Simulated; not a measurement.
## Rb2S: two-dimensional strain map

All numbers below come from DFT PBE, scalar-relativistic, plane waves, PAW. Settings: plane waves to 420 eV, k-mesh 6×6×6 (Γ-centred), Gaussian smearing 0.05 eV. No spin polarisation. Energies are free energies at this smearing, counted from the undisturbed cell; pressure is positive in compression.

The undisturbed cell (as given, not relaxed at this level; it stands at 1.3 GPa, and it needn't be the usual structure):

```
Rb S
1.0
     0.00000    3.82500    3.82500
     3.82500    0.00000    3.82500
     3.82500    3.82500    0.00000
Rb S
2 1
Cartesian
  1.9125 1.9125 1.9125
  5.7375 5.7375 5.7375
  0.0000 0.0000 0.0000
```

The cell is strained by p along both x and y and by q along z, fractional coordinates fixed. Points are written (p, q).

Energy above the undisturbed cell in meV/atom (a dash: not computed):

| p \ q | -0.050 | -0.025 | 0.000 | 0.025 | 0.050 |
| --- | --- | --- | --- | --- | --- |
| -0.050 | ? | 81.5 | 61.1 | ? | 38.7 |
| -0.025 | ? | 37.2 | ? | 13.3 | 9.5 |
| 0.000 | 25.7 | 10.2 | 0.0 | -5.1 | -5.4 |
| 0.025 | 9.6 | -2.0 | -8.5 | -10.4 | -8.0 |
| 0.050 | 7.1 | -1.3 | -5.0 | -4.5 | 0.0 |

Q: Fill in the withheld energies.

A: (-0.050, -0.050): 108.5; (-0.050, 0.025): 47.0; (-0.025, -0.050): 57.9; (-0.025, 0.000): 22.5.

Cost: 25 of the runs behind this (PBE single point; inputs of 3 atoms) took 1.9 to 4 s of wall time each (median 3.5 s), on one thread (processor not recorded). Launch command: `dft run input.yaml --threads 1 --pin off --max-ram 1228MiB --backend cpu --events-out ev --progress --plain --runs-dir out`. The program was a development build.
